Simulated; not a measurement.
## Trial inputs on SrAl2

All trials start from this input:

```yaml
crystal:
  lattice:
    - [0.0, 4.1287469659, 4.1287469659]
    - [4.1287469659, 0.0, 4.1287469659]
    - [4.1287469659, 4.1287469659, 0.0]
  atoms:
    - { symbol: Sr, position: [0.0, 0.0, 0.0] }
    - { symbol: Sr, position: [0.25, 0.25, 0.25] }
    - { symbol: Al, position: [0.625, 0.625, 0.625] }
    - { symbol: Al, position: [0.125, 0.625, 0.625] }
    - { symbol: Al, position: [0.625, 0.125, 0.625] }
    - { symbol: Al, position: [0.625, 0.625, 0.125] }
basis:
  ecutwfc: 420
kpoints:
  mp_grid: { grid: [6, 6, 6] }
hamiltonian:
  xc: pbe
scf:
  occupations: { method: gaussian, width: 0.1 }
output:
  forces: true
  stress: true
  eigenvalues: true
```

Command:

```bash
dft run input.yaml --threads 1 --pin off --max-ram 1331MiB --backend cpu --events-out ev --progress --plain --runs-dir out
```

The run converges in 6 SCF iterations on 16 irreducible k-points: pressure 0.35 GPa, no gap.

The inputs are trials, many of them unsound on purpose. Their numbers show the effect of the settings and aren't properties of the material. Each trial's input is given as a difference from the reference's; energies are extrapolated to zero smearing where there is one, and pressure is positive in compression.

Question: Trial 1:

```diff
 kpoints:
-  mp_grid: { grid: [6, 6, 6] }
+  mp_grid: { grid: [1, 6, 5] }
 scf:
+  mixing: { algorithm: anderson, ndim: 6, preconditioner: local_kerker }
+  initial_density: { chi_scale: 0, normalization: atom }
+  eigensolver: { mixed_precision: false }
+  max_iter: 78
```

How does this run end?

Answer: The run converges in 7 SCF iterations on 16 irreducible k-points: energy 85.7 meV per atom below the reference, pressure -0.09 GPa, largest force 0.240 eV/Å, no gap. It warns that the mesh lowers the symmetry.

Question: Trial 2:

```diff
 hamiltonian:
+  dispersion: d3bj
 scf:
-  occupations: { method: gaussian, width: 0.1 }
+  occupations: { method: gaussian, width: 0.0087 }
+  mixing: { ndim: 20, preconditioner: kerker_dos }
+  initial_density: { chi_scale: 0, normalization: atom }
+  max_iter: 89
```

What happens?

Answer: The run converges in 10 SCF iterations on 16 irreducible k-points: pressure -1.81 GPa, no gap.

Question: Trial 3:

```diff
 kpoints:
-  mp_grid: { grid: [6, 6, 6] }
+  mp_grid: { grid: [4, 4, 4] }
 scf:
+  lower_state_search: standard
+  mixing: { preconditioner: none }
+  initial_density: { chi_scale: 0, normalization: atom }
+  algorithm: direct_min
+  max_iter: 30
+  convergence: { dr2_threshold: "1e-7 eV" }
```

What happens?

Answer: The run converges in 6 SCF iterations on 8 irreducible k-points: energy 15.3 meV per atom below the reference, pressure 0.37 GPa, no gap. It warns that the SCF threshold is loose for the stress.

Question: Trial 4 (volume scaled):

```diff
 crystal:
   lattice:
-    - [0.0, 4.1287469659, 4.1287469659]
-    - [4.1287469659, 0.0, 4.1287469659]
-    - [4.1287469659, 4.1287469659, 0.0]
+    - [0.0, 4.5176096189, 4.5176096189]
+    - [4.5176096189, 0.0, 4.5176096189]
+    - [4.5176096189, 4.5176096189, 0.0]
-basis:
-  ecutwfc: 420
+basis: {}
```

What happens?

Answer: The run converges in 6 SCF iterations on 16 irreducible k-points: energy 204 meV per atom above the reference, pressure -7.19 GPa, no gap.

Wall-clock times with 6 atoms in the input: PBE+D3(BJ) single point, 2.1 s; PBE single point (4 runs), 2.1 to 3 s each. They ran on one thread (processor not recorded). Each time covers all that its run computed. The program was a development build.
